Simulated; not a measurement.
Y4OsBr4 (C2/c): the band gap by level of theory

All numbers come from an electronic-structure code. The values are computed, non-magnetic, and not measurements.

The cell is Y4OsBr4 (C2/c) from a database structure; cell and atoms were relaxed with r2SCAN. The symmetry is C2/c (No. 15, monoclinic); conventional cell a = 12.655 Å, b = 12.488 Å, c = 6.595 Å, β = 90.8°, 28.95 Å³ an atom. Around Y lie 2 Os at 2.90–2.91 Å and 4 Br at 2.97–3.13 Å; around Y lie 2 Os at 2.90–2.91 Å and 4 Br at 2.96–3.12 Å; around Os lie 8 Y at 2.90–2.91 Å and 2 Os at 3.30 Å; around Br lie 4 Y at 2.97–3.12 Å; around Br lie 4 Y at 2.96–3.13 Å.

```xyz
18
Lattice="6.3274 -6.2440 0.0056 6.3274 6.2440 0.0056 -0.0960 0.0000 6.5944" Properties=species:S:1:pos:R:3 pbc="T T T"
Y     5.3730   -4.0529    0.0754
Y     5.3250    4.0529    3.3726
Y     2.1973    0.9454    0.0667
Y     2.1493   -0.9454    3.3639
Y    10.3615   -0.9454    6.5389
Y     7.2338   -4.0529    3.2330
Y     7.1858    4.0529    6.5302
Y    10.4095    0.9454    3.2417
Os    6.2554   -6.1765    4.9514
Os    6.3034    6.1765    1.6542
Br    4.7877   -2.4595    2.6870
Br    8.7553   -1.4086    3.9318
Br    3.7555   -1.4086    5.9710
Br    3.8035    1.4086    2.6738
Br    8.8033    1.4086    0.6345
Br    7.7711    2.4595    3.9186
Br    4.7397    2.4595    5.9842
Br    7.8191   -2.4595    0.6214
```

On this one geometry the levels give:
```
  level  k mesh  gap (eV)      kind                      edges  least direct gap (eV)
    PBE   4×4×4      0.70  indirect            C → Y₂–Γ (0.60)                   0.72
PBE+SOC   4×4×4      0.59  indirect  C → (0.188, 0.188, 0.010)                   0.61
 r2SCAN   4×4×4      0.93  indirect  C → (0.188, 0.188, 0.010)                   0.96
  HSE06   2×2×2      1.33  indirect  C → (0.188, 0.188, 0.010)                   1.34
   PBE0   2×2×2      2.03  indirect  C → (0.188, 0.188, 0.010)                   2.05
```
PBE, PBE+SOC: smearing of 0.02 eV; the others have fixed occupations.
Wave cutoffs: 420 eV, 500 eV (r2SCAN).
Points off the special ones are mesh points or PBE's searched band edges, reused at the other levels.

The HSE06 gap is indirect, 1.33 eV (C to k = (0.188, 0.188, 0.010)), below the direct gap of 1.34 eV at Y₂–Γ (0.60 of the way from Y₂). Least and direct gap differ so little that the kind isn't settled. Spin-orbit coupling changes the PBE gap by -0.11 eV, to 0.59 eV.

r2SCAN covers 37 % of the step from PBE to HSE06. For gaps to 0.1 eV, spin-orbit coupling (up to 0.11 eV here) has to be included. Direct and least gap lie within 0.04 eV at some levels, so the kind of gap isn't settled.

Only the levels marked +SOC include spin-orbit coupling.

Coordinates of k points refer to the reciprocal vectors of the primitive cell of the runs.

The meshes of the hybrids are coarse, so their gaps aren't converged to the digits shown.

Cost: 7 timed runs behind this (inputs of 18 atoms) took 11 s to 2.1 min of wall time each (median 49 s), on one NVIDIA H100 GPU, with 4 threads of AMD EPYC 7R13 (Zen 3). Among them: r2SCAN single point, 11 s; PBE band structure, 23 s; PBE relaxation, 49 s; r2SCAN relaxation, 56 s; HSE06 single point, 99 s; PBE0 single point, 2.1 min. The times give a sense of scale, and aren't a controlled comparison. The hosts were shared, and the program was a development build.
